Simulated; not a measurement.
Input and command of a calculation (plane waves; scalar-relativistic PAW potentials unless the input names others):

```yaml
crystal:
  lattice:
    - [4.11802, -0.059648, 0.006187]
    - [0.080021, 5.706896, 0.136374]
    - [-0.007593, 0.132374, 5.707572]
  atoms:
    - { symbol: In, position: [0.278547257, 0.735085007, 0.3952781852] }
    - { symbol: In, position: [0.7785456713, 0.4384997339, 0.0988443507] }
    - { symbol: Pt, position: [0.2785147873, 0.2069766231, 0.8672648997] }
    - { symbol: Pt, position: [0.2785479367, 0.2263016402, 0.3730749992] }
    - { symbol: Pt, position: [0.7785520186, 0.9666142206, 0.6268813448] }
    - { symbol: Pt, position: [0.7785250175, 0.4607992864, 0.6076229973] }
    - { symbol: Pt, position: [0.2784947914, 0.7127850821, 0.8864754534] }
    - { symbol: Pt, position: [0.7785566481, 0.9472770234, 0.1210497492] }
basis:
  ecutwfc: 420
  ecutrho_ratio: 1
kpoints:
  mp_grid: { grid: [8, 6, 6] }
hamiltonian:
  xc: pbe
scf:
  occupations: { method: gaussian, width: 0.1 }
  max_iter: 100
output:
  forces: true
  eigenvalues: true
  stress: true
```

```bash
dft run input.yaml --threads 2 --pin off --max-ram 5120MiB --backend cpu --events-out ev --progress --plain --runs-dir out
```

Abridged log:
```
Basis set: ecut = 420 eV, 2625 PW (Γ), exchange–correlation on 40×60×60 points (8 copies of the dense FFT grid, shifted against one another)
Bands: 81, of which v1, the nominal top of the filled ones, is band 67 counted from 1 (66 counted from 0)
Symmetry: 1 space group operations
k-points: 148 of 288 (time reversal used)
SCF iter   1: F=—  HF=-86336.504071 eV  |F-HF|=—  |Δ(HF+E_count)|=         —  Δρ=4.26e-3  dr2=1.49e-2  ethr=1.77e-3  ⟨swp⟩=5.5  Hψ=40916  notcnv=0  defer=380
SCF iter   2: F=—  HF=-86336.509761 eV  |F-HF|=—  |Δ(HF+E_count)|=   5.69e-3  Δρ=2.52e-3  dr2=6.23e-3  ethr=1.11e-5  ⟨swp⟩=1.9  Hψ=16292  notcnv=0  defer=430
SCF iter   3: F=—  HF=-86336.510345 eV  |F-HF|=—  |Δ(HF+E_count)|=   5.84e-4  Δρ=3.02e-4  dr2=1.47e-4  ethr=4.65e-6  ⟨swp⟩=2.0  Hψ=15682  notcnv=0  defer=430
SCF iter   4: F=—  HF=-86336.510346 eV  |F-HF|=—  |Δ(HF+E_count)|=   1.05e-6  Δρ=8.03e-5  dr2=2.65e-5  ethr=1.10e-7  ⟨swp⟩=2.7  Hψ=19915  notcnv=0  defer=430
SCF iter   5: F=—  HF=-86336.510952 eV  |F-HF|=—  |Δ(HF+E_count)|=   6.06e-4  Δρ=4.74e-5  dr2=1.75e-6  ethr=1.98e-8  ⟨swp⟩=2.0  Hψ=20938  notcnv=0  defer=430
SCF iter   6: F=-86336.510953 eV  HF=-86336.510953 eV  |F-HF|=3.91e-8  |Δ(HF+E_count)|=   6.32e-7  Δρ=8.15e-6  dr2=8.66e-8  ethr=7.46e-11  ⟨swp⟩=8.0  Hψ=61774  notcnv=0
SCF 1 converged in 6 iterations: F = -86336.510953 eV  dr2 = 8.66e-8
SCF converged after 6 iterations
Free energy (F): -86336.510953 eV
Harris-Foulkes:  -86336.510953 eV  (|F-HF|=3.91e-8)
Internal energy: -86336.485192 eV  (E = F + TS)
E sigma→0 (E₀):  -86336.498073 eV
Entropy (-TS):   -0.025761 eV (-3.220 meV/atom)
Fermi energy:    19.628017 eV
--- Forces (eV/Å), atoms counted from 1 ---
  atom   1  In    -0.00030352     0.02463293     0.02591993
  atom   2  In    -0.00056658    -0.02440603    -0.02627812
  atom   3  Pt     0.00138842     0.05342037     0.05356987
  atom   4  Pt     0.00774104    -0.00054454    -0.21021164
  atom   5  Pt    -0.00110738    -0.05340834    -0.05452106
  atom   6  Pt     0.01327652     0.21098573    -0.00066782
  atom   7  Pt    -0.01163845    -0.21093702     0.00150677
  atom   8  Pt    -0.00878510     0.00026536     0.21066734
--- Stress (GPa, compression-positive) ---
        2.640672       0.015754       0.023628
        0.015754       2.233785       0.684458
        0.023628       0.684458       2.240882
  P = ⅓ Tr σ = 2.3718 GPa (23.718 kbar)
```

Problem. What is wrong with this input?

Solution. The fault is a density cutoff too low for products of the waves, which reach up to 4 times the waves' cutoff (basis.ecutrho_ratio: not typed → 1, the first being the value of the sound run). Setting it back cures it. The log, from which this was withheld above, says: «Warning: basis.ecutrho_ratio = 1 (ecutrho = 420 eV) is below the records' recommended 1680 eV» «settings of this run that can trade accuracy for cost: basis.ecutrho_ratio < 4. Do not mix this run's numbers with those of runs without the same settings; the input reference describes each key» The run converged all the same, with an energy at zero smearing 50.82 meV/atom below the reference's, pressure 2.37 GPa, largest force 0.211 eV/Å, no gap on the mesh, so convergence alone doesn't show that an input is right. A reference run from the same start on usual settings converged with pressure -0.11 GPa, largest force 0.076 eV/Å, no gap on the mesh.

It took 26 s on 2 threads of Intel(R) Xeon(R) 6975P-C (Granite Rapids), on a shared host, peak memory 1.2 GiB.